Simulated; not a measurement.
# TlCl: how the settings move a relaxation

Question: which choices in the input matter for TlCl?

The COD entry's cell or inner coordinates are ideal or old and differ from later refinements, so a difference from it is no clean test against experiment.

Method: reference: DFT, PBEsol, PAW with the program's default frozen-core files, scalar-relativistic; relaxation of cell and atoms.

### Step 1. The structure to begin with

It takes space group Pm-3m (No. 221, cubic). The conventional cell has a = 3.834 Å, b = 3.834 Å, c = 3.834 Å, α = 90.00°, β = 90.00°, γ = 90.00°. Around Tl (site symmetry m-3m) lie 8 Cl at 3.32 Å. Cl (site symmetry m-3m) is surrounded by 8 Tl at 3.32 Å.

As a file:

```cif
data_structure
_symmetry_space_group_name_H-M 'Pm-3m'
_symmetry_Int_Tables_number 221
_cell_length_a 3.8340
_cell_length_b 3.8340
_cell_length_c 3.8340
_cell_angle_alpha 90.000
_cell_angle_beta 90.000
_cell_angle_gamma 90.000
_cell_volume 56.36
loop_
_atom_site_label
_atom_site_type_symbol
_atom_site_symmetry_multiplicity
_atom_site_Wyckoff_symbol
_atom_site_fract_x
_atom_site_fract_y
_atom_site_fract_z
_atom_site_occupancy
Tl1 Tl 1 a 0.00000 0.00000 0.00000 1
Cl1 Cl 1 b 0.50000 0.50000 0.50000 1
```

### Step 2. The reference run

Contents of input.yaml:

```yaml
crystal:
  lattice:
    - [3.834, 0.0, 0.0]
    - [0.0, 3.834, 0.0]
    - [0.0, 0.0, 3.834]
  atoms:
    - { symbol: Tl, position: [0.0, 0.0, 0.0] }
    - { symbol: Cl, position: [0.5, 0.5, 0.5] }
kpoints:
  mp_grid: { grid: [8, 8, 8] }
scf:
  occupations: { method: fermi_dirac, width: 0.1 }
hamiltonian:
  xc: pbesol
  pseudopotentials: { kind: paw }
relax:
  f_tol: 0.002
  max_steps: 80
  cell: {}
output:
  forces: true
  stress: true
```

Run with:

```console
$ dft run input.yaml --threads 1 --pin off --max-ram 3072MiB --backend cpu --events-out ev --progress --plain --runs-dir out
```

The main lines of its log:

```text
[...]
Basis set: ecut = 420 eV, 1141 PW (Γ), exchange–correlation on 54×54×54 points (8 copies of the dense FFT grid, shifted against one another)
[...]
k-points: 35 of 512
[...]
SCF iter   1: F=—  HF=-12358.323456 eV  |F-HF|=—  |Δ(HF+E_count)|=         —  Δρ=4.56e-3  dr2=2.06e-2  ethr=1.77e-3  ⟨swp⟩=5.8  Hψ=2689  notcnv=0
preconditioner: auto → none  [insulator: Δε(μ)=1.837 eV  Ē_g=13.279 eV  σ=0.100 eV  W_gap=1.00  n_scr=6 (ndim 8)  ℏωp=22.1 eV  f_vac=0.000  D(μ)=0.00/eV (n_scr^D=0)  ε∞_Penn≈3.8]
SCF iter   2: F=—  HF=-12358.315008 eV  |F-HF|=—  |Δ(HF+E_count)|=   8.45e-3  Δρ=1.37e-3  dr2=9.58e-4  ethr=1.03e-4  ⟨swp⟩=2.1  Hψ=963  notcnv=0
[...]
relax step   1: F+E_penalty+E_count = -12358.31480972 eV  Δ(F+E_penalty+E_count) = +0.000e0 eV  max|allowed force component| = 1.068e-30 eV/Å  Δτ_max = 0.0000 Å  P = -1.347 GPa  Ω = 56.358 Å³  (6 SCF iters, dr2 threshold 1.00e-7 eV, accepted)
[...]
Basis set: ecut = 420 eV, 1045 PW (Γ), exchange–correlation on 54×54×54 points (8 copies of the dense FFT grid, shifted against one another)
[...]
relax step   2: F+E_penalty+E_count = -12358.32572348 eV  Δ(F+E_penalty+E_count) = -1.091e-2 eV  max|allowed force component| = 3.739e-31 eV/Å  Δτ_max = 0.0000 Å  P = -0.543 GPa  Ω = 54.574 Å³  energy of the carried Pulay correction = +2.289e-4 eV  (5 SCF iter
[...]
Basis set: ecut = 420 eV, 1021 PW (Γ), exchange–correlation on 54×54×54 points (8 copies of the dense FFT grid, shifted against one another)
[...]
relax step   3: F+E_penalty+E_count = -12358.32762677 eV  Δ(F+E_penalty+E_count) = -1.903e-3 eV  max|allowed force component| = 6.574e-31 eV/Å  Δτ_max = 0.0000 Å  P = +0.067 GPa  Ω = 53.429 Å³  energy of the carried Pulay correction = +3.824e-4 eV  (4 SCF iter
[...]
relax step   4: F+E_penalty+E_count = -12358.32763464 eV  Δ(F+E_penalty+E_count) = -7.866e-6 eV  max|allowed force component| = 3.451e-31 eV/Å  Δτ_max = 0.0000 Å  P = -0.003 GPa  Ω = 53.553 Å³  energy of the carried Pulay correction = +3.656e-4 eV  (4 SCF iter
[...]
SCF iter   5: F=—  HF=-12358.327288 eV  |F-HF|=—  |Δ(HF+E_count)|=  1.73e-10  Δρ=5.03e-7  dr2=3.13e-11  ethr=6.40e-12  ⟨swp⟩=2.0  Hψ=638  notcnv=0
SCF iter   6: F=-12358.327288 eV  HF=-12358.327288 eV  |F-HF|=5.46e-12  |Δ(HF+E_count)|=  6.18e-11  Δρ=3.36e-8  dr2=2.06e-13  ethr=1.00e-12  ⟨swp⟩=5.0  Hψ=1911  notcnv=0
[...]
relax step   5: F+E_penalty+E_count = -12358.32728765 eV  Δ(F+E_penalty+E_count) = +3.470e-4 eV  max|allowed force component| = 2.630e-31 eV/Å  Δτ_max = 0.0000 Å  P = -0.005 GPa  Ω = 53.553 Å³  stress off target by 5.15e-3 GPa  SCF on the basis re-selected at 
[...]
SCF converged after 6 iterations
Free energy (F): -12358.327288 eV
[...]
E sigma→0 (E₀):  -12358.327286 eV
[...]
Fermi energy:    6.740090 eV
[...]
  P = ⅓ Tr σ = -0.0052 GPa (-0.052 kbar)
--- Relaxed structure (4 steps of the walk, 4 accepted, 1 SCFs on fresh bases) ---
[...]
```

It took 5.3 s on 1 thread of Intel Xeon Platinum 8375C at 2.90GHz (Ice Lake), shared host; peak memory 0.39 GiB.

### Step 3. A run with other settings

input.yaml: that of step 2 with these lines changed.

```diff
@@ -9,5 +9,6 @@
 kpoints:
-  mp_grid: { grid: [8, 8, 8] }
+  mp_grid: { grid: [6, 6, 6] }
 scf:
-  occupations: { method: fermi_dirac, width: 0.1 }
+  occupations: { method: fixed }
+  eigensolver: { kind: davidson }
 hamiltonian:
@@ -22 +23,3 @@
   stress: true
+basis:
+  precision: f64
```

Run with:

```console
$ dft run input.yaml --threads 1 --pin off --max-ram 3072MiB --backend cpu --events-out ev --progress --plain --runs-dir out
```

The program printed:

```text
Engine: dft
Pseudopotentials: kind: paw
Pseudopotential: Tl, paw, valence charge 13, recommended cutoff 420 eV (normal), Tl.paw
Pseudopotential: Cl, paw, valence charge 7, recommended cutoff 420 eV (normal), Cl.paw
Functional definition: PBEsol
  exchange = pbesol_x
  correlation = pbesol_c
davidson cushion auto → on  (no smearing: the cushion is to keep the highest requested band from converging to the state above it; pin scf.eigensolver.cushion to override)
Crystal: 2 atoms, lattice volume = 56.358 Å³
Basis set: ecut = 420 eV, 1141 PW (Γ), exchange–correlation on 54×54×54 points (8 copies of the dense FFT grid, shifted against one another)
Bands: 14, of which v1, the nominal top of the filled ones, is band 10 counted from 1 (9 counted from 0)
Symmetry: 48 space group operations
Space group: Pm-3m (ITA 221), of the structure as read, at distance tolerance 3.8e-5 Å
k-points: 20 of 216
Non-local potential: Tl, projectors of the file, l = 0: 2, l = 1: 2, l = 2: 2, l = 3: 1
Non-local potential: Cl, projectors of the file, l = 0: 2, l = 1: 2, l = 2: 2
PAW form: soft (Blöchl's): semilocal exchange-correlation on the pseudo side does not see the compensation charge
PAW frozen core: Tl, regenerated for the run's functional, and the local potential with it (the file was generated under x = pbe(κ = 0.804, μ = 0.2195149727645171), c = pbe(β = 0.06672455060314922))
PAW frozen core: Cl, regenerated for the run's functional, and the local potential with it (the file was generated under x = pbe(κ = 0.804, μ = 0.2195149727645171), c = pbe(β = 0.06672455060314922))
PAW one-centre angular grid: Tl, 590 points (default); XC on 64 Gauss nodes
PAW one-centre angular grid: Cl, 110 points (default); XC on 64 Gauss nodes
Initial density: superposition of atomic densities (neutral atoms: chi_scale 0, normalization atom), corrected by the library's trained network
Initial wavefunctions: pseudopotential atomic-orbital guess
Functional: x = pbesol(κ = 0.804, μ = 0.12345679012345678), c = pbesol(β = 0.046)
SCF iter   1: F=—  HF=-12358.321818 eV  |F-HF|=—  |Δ(HF+E_count)|=         —  Δρ=5.11e-3  dr2=2.60e-2  ethr=1.77e-3  ⟨swp⟩=9.7  Hψ=1288  notcnv=0
preconditioner: auto → none  [insulator: Δε(μ)=1.837 eV  Ē_g=13.278 eV  n_scr=6 (ndim 8)  ℏωp=22.1 eV  f_vac=0.000  ε∞_Penn≈3.8]
iter 2 solved again at ethr=1.28e-5 eV; its pass at ethr=1.30e-4 eV (dr2=2.56e-3 eV) is discarded
SCF iter   2: F=—  HF=-12358.315179 eV  |F-HF|=—  |Δ(HF+E_count)|=   6.64e-3  Δρ=1.93e-3  dr2=2.56e-3  ethr=1.28e-5  ⟨swp⟩=2.5  Hψ=1460  notcnv=0  defer=1
SCF iter   3: F=—  HF=-12358.314385 eV  |F-HF|=—  |Δ(HF+E_count)|=   7.94e-4  Δρ=5.85e-4  dr2=1.19e-4  ethr=1.28e-5  ⟨swp⟩=3.3  Hψ=690  notcnv=0
automatic band count: iteration 3 solves 13 bands in place of 14: the levels show a gap, and the empty bands left out lie too high to hold charge; the band table lists the bands solved (type scf.n_extra_bands for more)
SCF iter   4: F=—  HF=-12358.314406 eV  |F-HF|=—  |Δ(HF+E_count)|=   2.07e-5  Δρ=1.68e-4  dr2=9.92e-6  ethr=5.95e-7  ⟨swp⟩=3.6  Hψ=699  notcnv=0
iter 5 did not close the SCF: its close was put off for the readings that it lacked (scf_convergence_deferred on its scf_iter line)
SCF iter   5: F=-12358.314415 eV  HF=-12358.314415 eV  |F-HF|=7.53e-8  |Δ(HF+E_count)|=   9.37e-6  Δρ=1.46e-5  dr2=7.97e-8  ethr=4.96e-8  ⟨swp⟩=3.3  Hψ=689  notcnv=0  defer=1
SCF iter   6: F=-12358.314415 eV  HF=-12358.314415 eV  |F-HF|=5.31e-10  |Δ(HF+E_count)|=   1.12e-7  Δρ=2.66e-6  dr2=1.76e-9  ethr=3.99e-10  ⟨swp⟩=4.7  Hψ=953  notcnv=0
SCF 1 converged in 6 iterations: F = -12358.314415 eV  dr2 = 1.76e-9
  Residual-converged pass: ⟨swp⟩=2.4  Hψ=551  notcnv=0  max |occ|·‖R‖ = 6.5e-6 eV (tolerance 6.7e-6 eV)  dr2=1.79e-9  dr2_onsite=1.13e-9  max |Δocc| = 0.0e0
relax step   1: F+E_penalty+E_count = -12358.31441548 eV  Δ(F+E_penalty+E_count) = +0.000e0 eV  max|allowed force component| = 2.745e-30 eV/Å  Δτ_max = 0.0000 Å  P = -1.340 GPa  Ω = 56.358 Å³  (6 SCF iters, dr2 threshold 1.00e-7 eV, accepted)
Crystal: 2 atoms, lattice volume = 54.583 Å³
Basis set: ecut = 420 eV, 1045 PW (Γ), exchange–correlation on 54×54×54 points (8 copies of the dense FFT grid, shifted against one another)
Initial density: handed on by an earlier stage of this run
Initial wavefunctions: those handed on with the density
iter 1 solved again at ethr=9.92e-6 eV; its pass at ethr=1.00e-1 eV (dr2=1.98e-3 eV) is discarded
SCF iter   1: F=—  HF=-12358.326046 eV  |F-HF|=—  |Δ(HF+E_count)|=         —  Δρ=1.24e-3  dr2=2.29e-3  ethr=9.92e-6  ⟨swp⟩=5.3  Hψ=1706  notcnv=0
automatic band count: iteration 1 solves 13 bands in place of 14: the levels show a gap, and the empty bands left out lie too high to hold charge; the band table lists the bands solved (type scf.n_extra_bands for more)
preconditioner: auto → none  [insulator: Δε(μ)=1.820 eV  Ē_g=12.359 eV  n_scr=6 (ndim 8)  ℏωp=22.5 eV  f_vac=0.000  ε∞_Penn≈4.3]
SCF iter   2: F=—  HF=-12358.325309 eV  |F-HF|=—  |Δ(HF+E_count)|=   7.36e-4  Δρ=7.91e-4  dr2=3.46e-4  ethr=9.92e-6  ⟨swp⟩=4.0  Hψ=755  notcnv=0
iter 3 solved again at ethr=1.54e-7 eV; its pass at ethr=1.73e-6 eV (dr2=3.09e-5 eV) is discarded
SCF iter   3: F=—  HF=-12358.325211 eV  |F-HF|=—  |Δ(HF+E_count)|=   9.86e-5  Δρ=2.58e-4  dr2=3.06e-5  ethr=1.54e-7  ⟨swp⟩=3.4  Hψ=1303  notcnv=0  defer=3
SCF iter   4: F=—  HF=-12358.325206 eV  |F-HF|=—  |Δ(HF+E_count)|=   5.05e-6  Δρ=3.61e-5  dr2=7.52e-7  ethr=1.53e-7  ⟨swp⟩=2.2  Hψ=608  notcnv=0
SCF iter   5: F=-12358.325206 eV  HF=-12358.325206 eV  |F-HF|=6.32e-9  |Δ(HF+E_count)|=   1.19e-7  Δρ=1.42e-5  dr2=4.83e-8  ethr=3.76e-9  ⟨swp⟩=4.1  Hψ=918  notcnv=0
SCF 2 converged in 5 iterations: F = -12358.325206 eV  dr2 = 4.83e-8
  Residual-converged pass: ⟨swp⟩=2.9  Hψ=587  notcnv=0  max |occ|·‖R‖ = 9.3e-6 eV (tolerance 9.4e-6 eV)  dr2=4.79e-8  dr2_onsite=1.19e-8  max |Δocc| = 0.0e0
relax step   2: F+E_penalty+E_count = -12358.32520562 eV  Δ(F+E_penalty+E_count) = -1.079e-2 eV  max|allowed force component| = 3.681e-30 eV/Å  Δτ_max = 0.0000 Å  P = -0.539 GPa  Ω = 54.583 Å³  energy of the carried Pulay correction = +2.283e-4 eV  (5 SCF iters, dr2 threshold 2.00e-7 eV, accepted)
Crystal: 2 atoms, lattice volume = 53.450 Å³
Basis set: ecut = 420 eV, 1021 PW (Γ), exchange–correlation on 54×54×54 points (8 copies of the dense FFT grid, shifted against one another)
iter 1 solved again at ethr=4.14e-6 eV; its pass at ethr=1.00e-1 eV (dr2=8.28e-4 eV) is discarded
SCF iter   1: F=—  HF=-12358.327421 eV  |F-HF|=—  |Δ(HF+E_count)|=         —  Δρ=8.05e-4  dr2=9.37e-4  ethr=4.14e-6  ⟨swp⟩=5.3  Hψ=1719  notcnv=0
automatic band count: iteration 1 solves 13 bands in place of 14: the levels show a gap, and the empty bands left out lie too high to hold charge; the band table lists the bands solved (type scf.n_extra_bands for more)
preconditioner: auto → none  [insulator: Δε(μ)=1.772 eV  Ē_g=12.428 eV  n_scr=6 (ndim 8)  ℏωp=22.7 eV  f_vac=0.000  ε∞_Penn≈4.3]
SCF iter   2: F=—  HF=-12358.327117 eV  |F-HF|=—  |Δ(HF+E_count)|=   3.04e-4  Δρ=5.11e-4  dr2=1.38e-4  ethr=4.14e-6  ⟨swp⟩=4.0  Hψ=752  notcnv=0
iter 3 solved again at ethr=6.55e-8 eV; its pass at ethr=6.92e-7 eV (dr2=1.31e-5 eV) is discarded
SCF iter   3: F=—  HF=-12358.327084 eV  |F-HF|=—  |Δ(HF+E_count)|=   3.29e-5  Δρ=1.69e-4  dr2=1.30e-5  ethr=6.55e-8  ⟨swp⟩=3.4  Hψ=1302  notcnv=0  defer=3
SCF iter   4: F=—  HF=-12358.327080 eV  |F-HF|=—  |Δ(HF+E_count)|=   4.41e-6  Δρ=2.31e-5  dr2=3.00e-7  ethr=6.48e-8  ⟨swp⟩=2.2  Hψ=607  notcnv=0
SCF iter   5: F=-12358.327080 eV  HF=-12358.327080 eV  |F-HF|=4.28e-9  |Δ(HF+E_count)|=   3.78e-8  Δρ=9.50e-6  dr2=2.05e-8  ethr=1.50e-9  ⟨swp⟩=4.1  Hψ=924  notcnv=0
SCF 3 converged in 5 iterations: F = -12358.327080 eV  dr2 = 2.05e-8
  Residual-converged pass: ⟨swp⟩=2.4  Hψ=551  notcnv=0  max |occ|·‖R‖ = 9.4e-6 eV (tolerance 9.4e-6 eV)  dr2=2.03e-8  dr2_onsite=4.90e-9  max |Δocc| = 0.0e0
relax step   3: F+E_penalty+E_count = -12358.32707981 eV  Δ(F+E_penalty+E_count) = -1.874e-3 eV  max|allowed force component| = 2.668e-31 eV/Å  Δτ_max = 0.0000 Å  P = +0.066 GPa  Ω = 53.450 Å³  energy of the carried Pulay correction = +3.806e-4 eV  (5 SCF iters, dr2 threshold 2.00e-7 eV, accepted)
Crystal: 2 atoms, lattice volume = 53.571 Å³
iter 1 solved again at ethr=2.23e-6 eV; its pass at ethr=1.00e-1 eV (dr2=4.45e-4 eV) is discarded
SCF iter   1: F=—  HF=-12358.327085 eV  |F-HF|=—  |Δ(HF+E_count)|=         —  Δρ=8.74e-5  dr2=1.08e-5  ethr=2.23e-6  ⟨swp⟩=4.0  Hψ=1265  notcnv=0
automatic band count: iteration 1 solves 13 bands in place of 14: the levels show a gap, and the empty bands left out lie too high to hold charge; the band table lists the bands solved (type scf.n_extra_bands for more)
preconditioner: auto → none  [insulator: Δε(μ)=1.797 eV  Ē_g=12.418 eV  n_scr=6 (ndim 8)  ℏωp=22.7 eV  f_vac=0.000  ε∞_Penn≈4.3]
SCF iter   2: F=—  HF=-12358.327087 eV  |F-HF|=—  |Δ(HF+E_count)|=   2.87e-6  Δρ=5.52e-5  dr2=1.57e-6  ethr=5.39e-8  ⟨swp⟩=4.2  Hψ=763  notcnv=0  defer=3
iter 3 solved again at ethr=7.65e-10 eV; its pass at ethr=7.83e-9 eV (dr2=1.53e-7 eV) is discarded
SCF iter   3: F=—  HF=-12358.327087 eV  |F-HF|=—  |Δ(HF+E_count)|=   4.52e-7  Δρ=1.88e-5  dr2=1.53e-7  ethr=7.65e-10  ⟨swp⟩=3.2  Hψ=1306  notcnv=0
SCF iter   4: F=-12358.327087 eV  HF=-12358.327087 eV  |F-HF|=5.09e-9  |Δ(HF+E_count)|=   6.49e-8  Δρ=3.02e-6  dr2=5.86e-9  ethr=7.65e-10  ⟨swp⟩=2.1  Hψ=603  notcnv=0
SCF 4 converged in 4 iterations: F = -12358.327087 eV  dr2 = 5.86e-9
  Residual-converged pass: ⟨swp⟩=4.0  Hψ=772  notcnv=0  max |occ|·‖R‖ = 1.8e-6 eV (tolerance 2.2e-6 eV)  dr2=5.24e-9  dr2_onsite=7.82e-10  max |Δocc| = 0.0e0
relax step   4: F+E_penalty+E_count = -12358.32708694 eV  Δ(F+E_penalty+E_count) = -7.132e-6 eV  max|allowed force component| = 2.794e-31 eV/Å  Δτ_max = 0.0000 Å  P = -0.003 GPa  Ω = 53.571 Å³  energy of the carried Pulay correction = +3.640e-4 eV  (4 SCF iters, dr2 threshold 1.09e-8 eV, accepted)
Initial wavefunctions: pseudopotential atomic-orbital guess (no wavefunctions were taken with the density)
iter 1 solved again at ethr=1.93e-6 eV; its pass at ethr=1.00e-1 eV (dr2=3.86e-4 eV) is discarded
SCF iter   1: F=—  HF=-12358.326735 eV  |F-HF|=—  |Δ(HF+E_count)|=         —  Δρ=6.04e-5  dr2=3.19e-7  ethr=1.93e-6  ⟨swp⟩=8.1  Hψ=2510  notcnv=0
preconditioner: auto → none  [insulator: Δε(μ)=1.796 eV  Ē_g=13.464 eV  n_scr=6 (ndim 8)  ℏωp=22.7 eV  f_vac=0.000  ε∞_Penn≈3.8]
SCF iter   2: F=—  HF=-12358.326742 eV  |F-HF|=—  |Δ(HF+E_count)|=   6.62e-6  Δρ=2.90e-5  dr2=6.08e-8  ethr=1.59e-9  ⟨swp⟩=4.5  Hψ=994  notcnv=0  defer=1
iter 3 solved again at ethr=1.45e-11 eV; its pass at ethr=3.04e-10 eV (dr2=2.91e-9 eV) is discarded
SCF iter   3: F=—  HF=-12358.326742 eV  |F-HF|=—  |Δ(HF+E_count)|=   1.09e-7  Δρ=5.64e-6  dr2=2.70e-9  ethr=1.45e-11  ⟨swp⟩=2.6  Hψ=1395  notcnv=0
SCF iter   4: F=—  HF=-12358.326742 eV  |F-HF|=—  |Δ(HF+E_count)|=   5.43e-9  Δρ=9.49e-7  dr2=3.64e-10  ethr=1.35e-11  ⟨swp⟩=3.6  Hψ=872  notcnv=0
SCF iter   5: F=—  HF=-12358.326742 eV  |F-HF|=—  |Δ(HF+E_count)|=  1.82e-11  Δρ=3.56e-7  dr2=2.37e-11  ethr=1.82e-12  ⟨swp⟩=3.0  Hψ=758  notcnv=0
SCF iter   6: F=-12358.326742 eV  HF=-12358.326742 eV  |F-HF|=5.46e-12  |Δ(HF+E_count)|=  2.91e-11  Δρ=5.68e-8  dr2=7.97e-13  ethr=1.00e-12  ⟨swp⟩=2.0  Hψ=640  notcnv=0
SCF 5 converged in 6 iterations: F = -12358.326742 eV  dr2 = 7.97e-13
  Residual-converged pass: ⟨swp⟩=3.9  Hψ=853  notcnv=0  max |occ|·‖R‖ = 9.3e-9 eV (tolerance 1.0e-8 eV)  dr2=7.63e-13  dr2_onsite=4.84e-14  max |Δocc| = 0.0e0
relax step   5: F+E_penalty+E_count = -12358.32674216 eV  Δ(F+E_penalty+E_count) = +3.448e-4 eV  max|allowed force component| = 8.546e-31 eV/Å  Δτ_max = 0.0000 Å  P = -0.005 GPa  Ω = 53.571 Å³  stress off target by 5.34e-3 GPa  SCF on the basis re-selected at this cell (its energy is not comparable with the rows above)  (6 SCF iters)
basis re-selected at this cell: Δ(F+E_penalty+E_count) = +3.448e-4 eV, ΔP = -0.002 GPa vs the last step (what re-selecting the basis moved, of the pressure what is left beyond the Pulay correction that the steps carried, after the strain that the cell walked since its last selection, with what the two solves' SCF thresholds leave and, on support functions, any second-order correction that the steps lacked; it is no measure of the basis error at this ecutwfc). This SCF's stress stands 5.34e-3 GPa from its target on what of the cell is left free (relax.cell.stress_tol is 5.00e-2 GPa) and its largest allowed force component is 8.55e-31 eV/Å (relax.f_tol is 2.00e-3 eV/Å): within both
SCF converged after 6 iterations
Free energy (F): -12358.326742 eV
Harris-Foulkes:  -12358.326742 eV  (|F-HF|=5.46e-12)
Internal energy: -12358.326742 eV  (E = F + TS)
E sigma→0 (E₀):  -12358.326742 eV
Fermi energy:    5.819946 eV
--- Per-component energies (eV) ---
  E_band       = -29.839644
  E_kinetic    = 492.016707
  E_local      = -1154.610091  (includes V_loc(G=0)·N_el)
  E_nonlocal   = 348.890976
  E_hartree    = 407.331752
  E_xc         = -335.142316
  E_vxc        = -263.716299  (∫ρ·V_xc dr)
  E_paw        = -10656.843772  (= ΣΔE_a)
  E_vpaw       = -267.084562  (= ΣTr[D̂ρ^β])
  E_aug_tail   = 0.000129  (compensation charges beyond the density's cutoff)
  E_ewald      = -1460.086825
  E_core_change = 0.116697  (= ΣΔE_core)
  E_smearing   = -0.000000  (= −TS)
  E_closure    = 0.000000  (closes the sum)
  Σ components = -12358.326742   (vs F -12358.326742, Δ=0.00e0)
--- Forces (eV/Å), atoms counted from 1 ---
  atom   1  Tl    -0.00000000     0.00000000     0.00000000
  atom   2  Cl     0.00000000    -0.00000000    -0.00000000
  max |Σ_I F_I| component: 1.58e-30 eV/Å
--- Stress (GPa, compression-positive) ---
       -0.005340      -0.000000       0.000000
        0.000000      -0.005340       0.000000
        0.000000      -0.000000      -0.005340
  P = ⅓ Tr σ = -0.0053 GPa (-0.053 kbar)
--- Relaxed structure (4 steps of the walk, 4 accepted, 1 SCFs on fresh bases) ---
  F+E_penalty+E_count = -12358.32674216 eV   max|allowed force component| = 8.546e-31 eV/Å   (the final SCF, on the basis selected at the relaxed cell)
  cell:  # Å, volume = 53.5714 Å³
    - [3.7697371219125313, 5.7777898331617076e-34, 0.0]
    - [7.0617431294198645e-34, 3.7697371219125313, 0.0]
    - [0.0, 0.0, 3.7697371219125313]
  atoms:
    - { symbol: Tl, position: [5.232595271511526e-37, -5.232595267187958e-37, -5.232595267164163e-37] }
    - { symbol: Cl, position: [0.5, 0.5, 0.5] }
```

Run time: 4.4 s. Hardware: 1 thread of Intel Xeon Platinum 8375C at 2.90GHz (Ice Lake), shared host; peak memory 0.35 GiB.

### Step 4. A look at that input

The program finished normally. Convergence says nothing about whether the input makes sense.

Fixed occupations are right only where a gap separates filled from empty bands at every k-point. This system has one (1.80 eV on the mesh), so they are sound here.

The occupations need no remedy; a run with other occupations serves as a check.

Changing the k-point mesh, smearing, solver and arithmetic precision hardly moves the energy: +0.3 meV/atom.

### Step 5. Side by side

| run | ending | energy change | pressure (GPa) | gap (eV) | force (eV/Å) | cycles | time |
| --- | --- | --- | --- | --- | --- | --- | --- |
| reference | converged | 0 | 0.0 | 1.80 | 0.00 | 25 | 5.3 s |
| 1: mp_grid.grid [6, 6, 6], occupations.method fixed, eigensolver.kind davidson, basis.precision f64 | converged | +0.3 meV/atom (σ→0) | 0.0 | 1.80 | 0.00 | 26 | 4.4 s |

What this shows: Changing the k-point mesh, smearing, solver and arithmetic precision hardly moves the energy: +0.3 meV/atom. The gap of the reference lacks spin-orbit coupling, though the cell holds Tl.
